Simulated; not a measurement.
Wanted: the native input for a run.

* Task: single point
* Functional: PBEsol
* Potentials or basis: all-electron LAPW, scalar-relativistic
* Cutoff: 316 eV (chosen from the basis error)
* Basis error allowed: 0.001 eV/atom
* k mesh: 13 × 13 × 13
* Occupations: fermi-dirac, width 0.05 eV
* Spin: no spin polarisation

The system is Fe.

```
Fe
1.0
     0.00000    1.94174    1.96511
     1.49844    0.00000    1.96511
     1.49844    1.94174    0.00000
Fe
1
Direct
  0.00000 0.00000 0.00000
```

One way to write it, as run:

input.yaml

```yaml
crystal:
  lattice:
    - [0.0, 1.9417396906, 1.9651051623]
    - [1.4984397099, 0.0, 1.9651051623]
    - [1.4984397099, 1.9417396906, 0.0]
  atoms:
    - { symbol: Fe, position: [0.0, 0.0, 0.0] }
kpoints:
  mp_grid: { grid: [13, 13, 13] }
scf:
  occupations: { method: fermi_dirac, width: 0.05 }
hamiltonian:
  xc: pbesol
  pseudopotentials: { kind: all_electron, lapw: { basis_error: 0.001 } }
output:
  forces: true
  stress: true
  eigenvalues: true
```

Potentials or basis: all-electron LAPW, scalar-relativistic.

Command:

```bash
$ dft run input.yaml --threads 2 --pin off --max-ram 6144MiB --backend cpu --events-out ev --progress --plain --runs-dir out
```

Results of the run:

```
Pressure               : -29.0 GPa
Band gap on the k mesh : none (metal or under the smearing width)
```

Caveat: the pressure on the cell as given is tens of GPa; the run has no spin polarisation.

Wall time 8.8 s on 2 threads of Intel(R) Xeon(R) Platinum 8488C (Sapphire Rapids) (shared host), peak memory 0.47 GiB.
